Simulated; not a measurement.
## What moves the field gradients of RbMnO4?

Cell of run 1: a structure deposited in the COD, taken as it stands.

Space group Pnma (No. 62); a = 9.5411, b = 5.7392, c = 7.6363 Å.

```csv
site,Wyckoff,site symmetry,x,y,z
Rb,4c,.m.,0.3158,0.2500,0.6570
Mn,4c,.m.,0.4410,0.2500,0.1973
O9,4c,.m.,0.5972,0.2500,0.1196
O13,4c,.m.,0.3264,0.2500,0.0447
O17,8d,1,0.4193,0.0232,0.3173
```

One atom of each set is listed.

Relaxed positions (PBE, cell held):

Rb (0.3156, 0.2500, 0.6571)
Mn (0.4409, 0.2500, 0.1980)
O9 (0.5970, 0.2500, 0.1192)
O13 (0.3268, 0.2500, 0.0430)
O17 (0.4191, 0.0211, 0.3177)

All runs are DFT with the program (plane waves and PAW, scalar-relativistic unless spin–orbit coupling is named, Γ-centred meshes, Fermi–Dirac smearing where given) in this cell.

Run 1: PBE, atoms as given; 420 eV, 3×4×3 k-points, smearing 0.02 eV.
Run 2: PBE, atoms relaxed; 420 eV, 3×4×3 k-points, smearing 0.02 eV.
Run 3: r2SCAN, at the relaxed atoms; 500 eV, 3×4×3 k-points, smearing 0.02 eV.
Run 4: PBE with spin–orbit coupling, at the relaxed atoms; 420 eV, 3×4×3 k-points, smearing 0.02 eV.

Task: What does each run give, and what moves the gradients most?

Result: 

```tsv
run	Rb V_zz (η)	O9 V_zz (η)	O13 V_zz (η)	O17 V_zz (η)
1	2.30 (0.82)	4.30 (0.13)	4.25 (0.14)	4.73 (0.16)
2	2.38 (0.82)	4.29 (0.10)	4.40 (0.14)	4.78 (0.15)
3	2.57 (0.79)	4.87 (0.09)	5.00 (0.13)	5.41 (0.14)
4	2.38 (0.82)	4.29 (0.10)	4.40 (0.14)	4.78 (0.15)
```

V_zz in 10²¹ V/m²; 4 of the 5 sets of like atoms are followed. Against run 1, the gradient tensors on these sites move by at most 0.18 in run 2 (O13), 0.77 in run 3 (O13), 0.19 in run 4 (O13). Taken one at a time, the functional (r2SCAN with its higher cutoff) moves the tensors on these sites by up to 0.63 (largest principal value of the change, on O17), the positions of the atoms (as given or relaxed) by 0.18 (O13), spin–orbit coupling by 0.00.

In runs 1, 3 the atoms aren't at the calculated equilibrium (largest force 0.47, 0.74 eV/Å).

Run times: 4 timed runs behind this (inputs of 24 atoms) needed 81 s to 14 min of wall time each, on one thread of Arm Neoverse V2. Launch command: `dft run input.yaml --threads 1 --pin off --max-ram 3072MiB --backend cpu --events-out ev --progress --plain --runs-dir out`. The hosts were shared with other jobs. The program was a development build.
